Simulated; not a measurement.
Method: DFT PBE, scalar-relativistic, plane waves, PAW. All cells share a 420 eV cutoff and Γ-centred k meshes spaced at most about 0.3 Å⁻¹ (about 0.25 or finer for metals, 2π included). No spin polarisation.

These are static total energies at zero pressure.

Question: Order these relaxed structures of LiPt₂ by energy, lowest first, with the energy over the lowest of them.
A.

Space group P6/mmm (No. 191). a = 4.432 Å, b = 4.432 Å, c = 2.741 Å, α = 90.00°, β = 90.00°, γ = 120.00°
```csv
atom,site,symmetry,x,y,z
Li,1a,6/mmm,0.0000,0.0000,0.0000
Pt,2d,-6m2,0.3333,0.6667,0.5000
```

B.

Space group Fd-3m:1 (No. 227). a = 7.439 Å, b = 7.439 Å, c = 7.439 Å, α = 90.00°, β = 90.00°, γ = 90.00°
```
atom  site  symmetry       x       y       z
  Li    8a      -43m  0.5000  0.0000  0.5000
  Pt   16d      .-3m  0.1250  0.6250  0.1250
```

C.

Space group P-3m1 (No. 164). a = 2.715 Å, b = 2.715 Å, c = 6.895 Å, α = 90.00°, β = 90.00°, γ = 120.00°
```tsv
atom	site	symmetry	x	y	z
Li	1a	-3m.	0.0000	0.0000	0.0000
Pt	2d	3m.	0.6667	0.3333	0.6875
```

Answer: B (0 meV/atom), C (60 meV/atom), A (123 meV/atom). Forms: B cubic Laves (C15) type, Fd-3m; C P-3m1; A P6/mmm. Counting all near atoms (those within 1.25 times the shortest distance at each site; a plus sign parts nearer from farther groups): B has Li 16, Pt 6+6; C has Li 12, Pt 9+3; A has Li 14, Pt 11. Origin: A and C, invented; B, reached from a cell as deposited in COD.

These runs have no spin–orbit coupling, which can matter for Pt. Cells relaxed within their symmetry can be saddle points. Some structure types and database cells were kept out of the candidates from the start, so a known form may be missing.
